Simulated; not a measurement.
**Which way does CdBr2 + MgI2 ⇌ CdI2 + MgBr2 run?**

Plane-wave DFT with scalar-relativistic PAW potentials, cutoff 420 eV, Γ-centred meshes chosen by cell and gap, Gaussian smearing with energies taken to zero width. Every cell was relaxed (cell and atoms) in a run of its own, within the symmetry of its start. Functional: PBE+D3(BJ).

Total energies hold large constants for each element; a whole number of eV per atom of each element is taken off below, which cancels in a balanced reaction.

| compound | lowest structure computed | structures tried | V (Å³/atom) | gap on mesh (eV) | E (eV per formula unit, common shift removed) |
| --- | --- | --- | --- | --- | --- |
| CdBr2 | R-3m | 3 | 29.03 | 2.81 | -4.2483 |
| MgI2 | P-3m1 | 1 | 33.62 | 3.54 | -3.7090 |
| CdI2 | R-3m | 7 | 35.46 | 2.28 | -2.9902 |
| MgBr2 | P-3m1 | 1 | 26.44 | 4.37 | -5.4281 |

Task: Work out the reaction energy at 0 K.

Result: ΔE = E(CdI2) + E(MgBr2) − E(CdBr2) − E(MgI2) = -0.461 eV, or -44 kJ per mole of reaction (-77 meV/atom). The right side is lower: Cd takes I and Mg takes Br. Pauling's electronegativities (Mg 1.31, Cd 1.69; Br 2.96, I 2.66) would pair Mg with Br, the most ionic bond; the result follows that. All four are computed as solids; where they are solids at ordinary conditions entropy changes little. A lower structure that wasn't tried would shift the value, and mixed crystals may lie lower than either side. This functional puts CdI2 lowest in R-3m, which isn't its usual phase at room temperature.

Spin-orbit coupling is left out, which matters for the bands of heavy elements. An odd mesh misses points on the zone edge, so a gap read on it can be too wide.

Timing: 4 timed runs behind this (PBE+D3(BJ) cell relaxation; inputs of 3 to 9 atoms) took 4 s to 4 min of wall time each, on 1 to 4 threads of AMD EPYC 7R13 (Zen 3) or Arm Neoverse V1 (where recorded). Launch command of the longest: `dft run input.yaml --threads 1 --pin off --max-ram 3072MiB --backend cpu --events-out ev --progress --plain --runs-dir out`. Some hosts were shared, so the times are rough. The program was a development build.
